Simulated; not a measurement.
# Two runs on ScAs

The cell is COD entry 9008711, as deposited and not checked against the literature; nothing was relaxed. It differs from other determinations. The listed cell was then made from it by scaling, straining or moving an atom.

First run: DFT, PBE, all-electron PAW with datasets made for the crystal, scalar-relativistic.

Command: `dft run input.yaml --threads 1 --pin off --max-ram 2048MiB --backend cpu --events-out ev --progress --plain --runs-dir out` The run took about 9.3 s on 1 thread of a shared machine.

```yaml
crystal:
  lattice:
    - [0.0, 2.7973077783, 2.7973077783]
    - [2.7973077783, 0.0, 2.7973077783]
    - [2.7973077783, 2.7973077783, 0.0]
  atoms:
    - { symbol: Sc, position: [0.0, 0.0, 0.0] }
    - { symbol: As, position: [0.5, 0.5, 0.5] }
kpoints:
  mp_grid: { grid: [10, 10, 10] }
scf:
  occupations: { method: fermi_dirac, width: 0.03 }
hamiltonian:
  xc: pbe
  pseudopotentials: { kind: all_electron, datasets: crystal }
output:
  forces: true
  stress: true
  eigenvalues: true
  efg: { contact_densities: true }
```

Result: converged; pressure -4.54 GPa; no gap on the k mesh; 11 SCF iterations.

The input is then changed:

```diff
@@ -10,5 +10,5 @@
   mp_grid: { grid: [10, 10, 10] }
 scf:
-  occupations: { method: fermi_dirac, width: 0.03 }
+  occupations: { method: gaussian, width: 0.025 }
 hamiltonian:
   xc: pbe
@@ -19,3 +19,4 @@
   eigenvalues: true
   efg: { contact_densities: true }
+accuracy: high
```

Problem. Predict the outcome of the changed run.

Solution. It was refused before any iteration. The program says:
```
Error: hamiltonian.pseudopotentials.datasets: crystal, beside a feature not held to (accuracy, as the run sets its own cutoffs) — the datasets of this kind: all_electron run are made for its crystal, and no such run has been held to what stands beside, or a reason given rules it out; change each as told or leave it out, or set another kind (and leave the keys of all_electron out)
```
